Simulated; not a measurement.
# Convergence test, Ti3AlC

Level of theory: DFT PBE, scalar-relativistic, plane waves, PAW.

```
CELL_PARAMETERS angstrom
4.16994 0.00000 0.00000
0.00000 4.16994 0.00000
0.00000 0.00000 4.16994
ATOMIC_POSITIONS crystal
Ti 0.50000 0.50000 0.00000
Ti 0.50000 0.00000 0.50000
Ti 0.00000 0.50000 0.50000
Al 0.00000 0.00000 0.00000
C 0.50000 0.50000 0.50000
```

The plane-wave cutoff is 420 eV. The Γ-centred k-mesh is 4×4×4 and the spin treatment is unpolarised.

The atoms stay fixed while the smearing width on a coarse mesh is varied. ΔE is the energy extrapolated to zero smearing, less that of the reference run (8×8×8 Γ-centred mesh, Gaussian smearing 0.1 eV). The cell isn't necessarily relaxed at this level. Pressure is positive in compression.

```tsv
rule, width (eV)	ΔE (meV/atom)	ΔF, free energy (meV/atom)	P (GPa)
Gaussian 0.01	2.24	3.78	1.05
Gaussian 0.05	2.41	3.65	1.05
Gaussian 0.1	2.72	2.34	1.07
Gaussian 0.2	2.06	-3.08	1.13
Gaussian 0.4	2.69	-22.6	1.45
```

Cost: 5 runs of about 0.11 core-minutes in all, on Intel Xeon Processor @ 2.70GHz (shared hosts).